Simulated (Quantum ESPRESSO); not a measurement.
InP, 4 atoms in the cell. Symmetry: P6_3mc, No. 186, hexagonal system. Conventional cell: a = 4.168 Å, b = 4.168 Å, c = 6.840 Å, α = 90.00°, β = 90.00°, γ = 120.00°. In (site symmetry 3m) has 4 P at 2.55 to 2.56 Å as nearest neighbours. P (site symmetry 3m) is surrounded by 4 In at 2.55 to 2.56 Å. Measurements of this composition are mostly on another form, of space group No. 216.

- Program: Quantum ESPRESSO 7.5
- Task: single point
- Functional: PBEsol
- Potentials or basis: GBRV 1.5 PBEsol
- Cutoff: 762 eV
- Density cutoff: 6095 eV
- k mesh: 7 × 7 × 4
- Occupations: fermi-dirac, width 0.05 eV
- Spin: no spin polarisation
- Mixing beta: 0.5
- Most SCF iterations: 120
- SCF threshold: 8e-10 Ry

Potentials or basis: GBRV 1.5 PBEsol.

The run is started by

```console
$ OMP_NUM_THREADS=1 mpirun -n 2 pw.x -nk 2 -in pw.in > pw.out
$ OMP_NUM_THREADS=1 mpirun -n 1 pp.x -in pp_density.in > pp_density.out
$ OMP_NUM_THREADS=1 mpirun -n 1 pp.x -in pp_potential.in > pp_potential.out
```

Hardware: 2 MPI ranks on Arm Neoverse V2, with other jobs on the host.

Q: How long does it take, and how much memory?

A: It took 38 s on 2 MPI ranks on Arm Neoverse V2 (shared host), peak memory 0.56 GiB a rank. Counts: scf iterations 9, k pools 2, bands 26, k points 24, g dense 111177.
